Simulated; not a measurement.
Equation of state of MgPd

```cif
data_structure
_symmetry_space_group_name_H-M 'Pm-3m'
_symmetry_Int_Tables_number 221
_cell_length_a 3.1554
_cell_length_b 3.1554
_cell_length_c 3.1554
_cell_angle_alpha 90.000
_cell_angle_beta 90.000
_cell_angle_gamma 90.000
_cell_volume 31.42
loop_
_atom_site_label
_atom_site_type_symbol
_atom_site_symmetry_multiplicity
_atom_site_Wyckoff_symbol
_atom_site_fract_x
_atom_site_fract_y
_atom_site_fract_z
_atom_site_occupancy
Mg1 Mg 1 a 0.00000 0.00000 0.00000 1
Pd1 Pd 1 b 0.50000 0.50000 0.50000 1
```

The runs use the primitive cell with vectors (3.155, 0.000, 0.000), (0.000, 3.155, 0.000), (0.000, 0.000, 3.155) Å, to which the k mesh refers.

Structure from Materials Project entry mp-506 (possibly hypothetical), not relaxed further.

Spin polarisation is left out, and whether a magnetic state lies lower isn't shown here.

Methods: DFT, PBEsol, all-electron LAPW, scalar-relativistic; DFT, PBEsol, PAW with the program's default frozen-core files, scalar-relativistic.

For LAPW: a Γ-centred 13×13×13 k mesh, Fermi–Dirac smearing of 0.08 eV, basis error target 0.25 meV/atom, no spin polarisation. PAW takes a cutoff of 420 eV at this cell (files made with PBE, cores remade for this functional). The runs share mesh, smearing and spin set-up. Plane-wave (PAW) pressures include the program's estimate of the Pulay term.

The cell above is scaled evenly, with fractional coordinates and shape held.

**Question.** Estimate the equilibrium volume and bulk modulus that LAPW (all electrons) gives for this fixed shape.

**Answer.** V0 = 15.53 Å³/atom, B0 = 104 GPa, B0′ = 4.6, from a third-order Birch–Murnaghan fit to these pressures:
```json
{"V/V(cell)": "0.9405", "V (Å³/atom)": "14.774", "P, LAPW (GPa)": "5.86", "P, PAW (GPa)": "5.87"}
{"V/V(cell)": "0.9800", "V (Å³/atom)": "15.394", "P, LAPW (GPa)": "0.96", "P, PAW (GPa)": "0.98"}
{"V/V(cell)": "1.0000", "V (Å³/atom)": "15.708", "P, LAPW (GPa)": "-1.14", "P, PAW (GPa)": "-1.11"}
{"V/V(cell)": "1.0200", "V (Å³/atom)": "16.022", "P, LAPW (GPa)": "-3.01", "P, PAW (GPa)": "-2.98"}
{"V/V(cell)": "1.0600", "V (Å³/atom)": "16.651", "P, LAPW (GPa)": "-6.18", "P, PAW (GPa)": "-6.14"}
```

PAW's V0 lies 0.02 % from the all-electron value and its B0 -0.3 %. Symmetry fixes shape and coordinates here, so this is the relaxed modulus.

Cost: 10 timed runs behind this (inputs of 2 atoms) took 2.3 to 22 s of wall time each (median 9.4 s), on one thread of Intel Xeon 6975P-C (Granite Rapids). Launch command: `dft run input.yaml --threads 1 --pin off --max-ram 2048MiB --backend cpu --events-out ev --progress --plain --runs-dir out`. The hosts were shared, so the times are rough. The program was a development build.
